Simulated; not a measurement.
Set up this calculation, as the native input.

| Item | Value |
| --- | --- |
| Task | relaxation of cell and atoms |
| Functional | PBE |
| Dispersion | D3(BJ)-ATM |
| Potentials or basis | built-in PAW |
| Cutoff | 420 eV (not typed: the program's choice for these potentials) |
| k mesh | 6 × 6 × 6 |
| Occupations | fermi-dirac, width 0.05 eV |
| Spin | no spin polarisation |

The system is CsBr.

```
CELL_PARAMETERS angstrom
0.00000 3.66104 3.66104
3.66104 0.00000 3.66104
3.66104 3.66104 0.00000
ATOMIC_POSITIONS crystal
Cs 0.00000 0.00000 0.00000
Br 0.50000 0.50000 0.50000
```

The cell comes from a database or a generator and needn't be the stable form of this composition.

The input as run:

input.yaml

```yaml
crystal:
  lattice:
    - [0.0, 3.6610350593, 3.6610350593]
    - [3.6610350593, 0.0, 3.6610350593]
    - [3.6610350593, 3.6610350593, 0.0]
  atoms:
    - { symbol: Cs, position: [0.0, 0.0, 0.0] }
    - { symbol: Br, position: [0.5, 0.5, 0.5] }
hamiltonian:
  xc: pbe
  pseudopotentials: { kind: paw }
  dispersion: d3bjatm
kpoints:
  mp_grid: { grid: [6, 6, 6] }
scf:
  occupations: { method: fermi_dirac, width: 0.05 }
output:
  forces: true
  stress: true
  eigenvalues: true
relax:
  f_tol: 0.01
  max_steps: 40
  cell: { stress_tol: 0.05 }
```

Potentials or basis: built-in PAW.

Command:

```bash
$ dft run input.yaml --threads 2 --pin off --max-ram 5632MiB --backend cpu --events-out ev --progress --plain --runs-dir out
```

It gave:

```
Relaxed volume                         : 48.17 Å³/atom
Relaxed cell                           : a = 5.146 Å, b = 5.146 Å, c = 5.146 Å, α = 60.00°, β = 60.00°, γ = 60.00°
Space group after relaxing (to 0.05 Å) : Fm-3m (No. 225)
Energy gained by relaxing              : 0.6 meV/atom
Ionic steps                            : 4
Pressure after relaxing                : 0.0 GPa
Band gap on the k mesh                 : 4.39 eV, direct
```

Caveat: the plane-wave basis is chosen anew once the cell has moved, so the energies of steps on either side of that aren't comparable; spin-orbit coupling is left out, which moves the levels of the heavy elements.

Run time: 2.9 s on 2 threads of Arm Neoverse V2, on a shared host, peak memory 0.34 GiB.
